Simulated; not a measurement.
## Two runs on CaZn₂P₂

The cell is the one relaxed in the Materials Project (mp-9569), not relaxed further here; entries there can be hypothetical.

First run: DFT, PBEsol, PAW with the program's default frozen-core files, scalar-relativistic.

Command: `dft run input.yaml --threads 2 --pin off --max-ram 6144MiB --backend cpu --events-out ev --progress --plain --runs-dir out` The run took about 36 s on 2 threads of a shared machine.

```yaml
crystal:
  lattice:
    - [4.0154335158, 0.0, 0.0]
    - [-2.0077167579, 3.4774674319, 0.0]
    - [0.0, 0.0, 6.81288469]
  atoms:
    - { symbol: Ca, position: [0.0, 0.0, 0.0] }
    - { symbol: Zn, position: [0.3333333333, 0.6666666667, 0.63327501] }
    - { symbol: Zn, position: [0.6666666667, 0.3333333333, 0.36672499] }
    - { symbol: P, position: [0.6666666667, 0.3333333333, 0.7362492] }
    - { symbol: P, position: [0.3333333333, 0.6666666667, 0.2637508] }
kpoints:
  mp_grid: { grid: [7, 7, 4] }
  band_path:
    path:
      - [0.0, 0.0, 0.0]
      - [0.5, 0.0, 0.0]
      - [0.3333333333, 0.3333333333, 0.0]
      - [0.0, 0.0, 0.0]
      - [0.0, 0.0, 0.5]
      - [0.5, 0.0, 0.5]
      - [0.3333333333, 0.3333333333, 0.5]
      - [0.0, 0.0, 0.5]
      - [0.5, 0.0, 0.5]
    npoints: 8
scf:
  occupations: { method: fermi_dirac, width: 0.01 }
hamiltonian:
  xc: pbesol
  pseudopotentials: { kind: paw }
output:
  forces: true
  stress: true
  eigenvalues: true
  efg: { contact_densities: true }
  populations: true
  bader: true
  dos: { projected: true, de: 0.2, e_range: [-14, 8] }
  write_density: true
  write_potential: true
  elf: true
  volumetric_format: npy
```

Result: converged; pressure -1.93 GPa; largest force 0.040 eV/Å; gap on the k mesh 0.80 eV (the mesh can miss the band edges); 8 SCF iterations.

The input is then changed:

```diff
@@ -35,9 +35,5 @@
   efg: { contact_densities: true }
   populations: true
-  bader: true
-  dos: { projected: true, de: 0.2, e_range: [-14, 8] }
-  write_density: true
-  write_potential: true
-  elf: true
-  volumetric_format: npy
+basis:
+  ecutwfc: "800 eV"
```

Predict the outcome of the changed run.

It converged; energy at zero smearing -1.2 meV/atom from the first run; pressure -1.94 GPa; largest force 0.039 eV/Å; gap on the k mesh 0.80 eV (the mesh can miss the band edges); 8 SCF iterations.

The results part of its log:

```
SCF 1 converged in 8 iterations: F = -9839.213567 eV  dr2 = 6.65e-9
  greatest PAW one-centre occupation: 0.995 electrons in one spin orbital (limit 2), on the Ca atom at site 0 (counted from 0), in its partial waves of l = 0
NSCF: frozen V_eff on 65 k-points
SCF converged after 8 iterations
Free energy (F): -9839.213567 eV
Harris-Foulkes:  -9839.213567 eV  (|F-HF|=2.17e-9)
Internal energy: -9839.213567 eV  (E = F + TS)
E sigma→0 (E₀):  -9839.213567 eV
Fermi energy:    8.844493 eV
--- Per-component energies (eV) ---
  E_band       = -62.194852
  E_kinetic    = 681.878302
  E_local      = -4615.265873  (includes V_loc(G=0)·N_el)
  E_nonlocal   = 1360.375305
  E_hartree    = 1889.057318
  E_xc         = -531.344191
  E_vxc        = -399.541925  (∫ρ·V_xc dr)
  E_paw        = -5524.039707  (= ΣΔE_a)
  E_vpaw       = -867.757177  (= ΣTr[D̂ρ^β])
  E_aug_tail   = 0.000037  (compensation charges beyond the density's cutoff)
  E_ewald      = -3101.680453
  E_core_change = 1.805696  (= ΣΔE_core)
  E_smearing   = -0.000000  (= −TS)
  E_closure    = 0.000000  (closes the sum)
  Σ components = -9839.213567   (vs F -9839.213567, Δ=0.00e0)
--- Forces (eV/Å), atoms counted from 1 ---
  atom   1  Ca    -0.00000000     0.00000000     0.00000000
  atom   2  Zn    -0.00000000     0.00000000     0.00038053
  atom   3  Zn     0.00000000    -0.00000000    -0.00038053
  atom   4  P      0.00000000    -0.00000000     0.03871371
  atom   5  P      0.00000000     0.00000000    -0.03871371
  max |Σ_I F_I| component: 3.70e-17 eV/Å
--- Stress (GPa, compression-positive) ---
       -1.914382       0.000000       0.000000
        0.000000      -1.914382       0.000000
        0.000000       0.000000      -2.000303
  P = ⅓ Tr σ = -1.9430 GPa (-19.430 kbar)
--- PAW observables at the nuclei: V_zz in 10²¹ V/m², potentials from the cell's mean, atoms counted from 1 ---
  atom   1  Ca V_zz =    -0.004683   η = 0.0000   by run symmetry: allowed
            electrostatic potential = -2215.334831 V   contact ρ = 41138.273649 e/Å³
  atom   2  Zn V_zz =    +1.458572   η = 0.0000   by run symmetry: allowed
            electrostatic potential = -3942.743639 V   contact ρ = 166272.008848 e/Å³
  atom   3  Zn V_zz =    +1.458572   η = 0.0000   by run symmetry: allowed
            electrostatic potential = -3942.743639 V   contact ρ = 166272.008848 e/Å³
  atom   4  P  V_zz =    -0.558992   η = 0.0000   by run symmetry: allowed
            electrostatic potential = -1495.799320 V   contact ρ = 15961.014622 e/Å³
  atom   5  P  V_zz =    -0.558992   η = 0.0000   by run symmetry: allowed
            electrostatic potential = -1495.799320 V   contact ρ = 15961.014622 e/Å³
--- Band table (eV; the first three rows and the last of 28) ---
  k-point 0: bands = ["-32.1202", "-13.2940", "-13.1978", "-13.1978", "-3.4842", "-2.1430", "0.9030", "0.9030", "0.9712", "0.9712", "1.2300", "1.2300", "1.2820", "1.3427", "1.4827", "1.4827", "2.9718", "7.0975", "7.0975", "8.3678", "8.4503", "8.4503", "9.4139", "10.1088", "10.6261", "11.0963", "11.0963"]
  k-point 1: bands = ["-32.1202", "-13.2944", "-13.1978", "-13.1978", "-3.3716", "-2.3191", "0.8988", "0.8988", "0.9738", "0.9738", "1.1133", "1.2337", "1.2337", "1.3641", "1.4799", "1.4799", "3.5433", "7.2394", "7.2394", "7.2469", "8.1615", "8.1615", "9.4201", "10.6041", "11.1866", "11.1866", "11.3400"]
  k-point 2: bands = ["-32.1202", "-13.2947", "-13.1978", "-13.1978", "-3.2084", "-2.5438", "0.8948", "0.8948", "0.9762", "0.9762", "1.0102", "1.2374", "1.2374", "1.3666", "1.4771", "1.4771", "4.2837", "6.2430", "7.5816", "7.5816", "7.6961", "7.6961", "9.4457", "10.6008", "11.1338", "11.1338", "12.4371"]
  k-point 27: bands = ["-32.1117", "-13.2883", "-13.2637", "-13.2581", "-2.0136", "-1.7949", "1.0282", "1.0463", "1.0724", "1.1453", "1.1501", "1.2263", "1.2592", "1.3941", "1.5588", "1.7076", "3.0660", "3.3690", "4.4758", "5.5939", "6.2415", "6.8050", "10.4215", "10.4227", "12.3054", "12.6663", "12.8406"]
--- Löwdin populations: 5 sites ---
  site symbol       q [e]
     0     Ca      8.4496
     1     Zn     10.7907
     2     Zn     10.7907
     3      P      6.5736
     4      P      6.5736
  spilling = 0.018679 (of n_electrons = 44.000000)
```
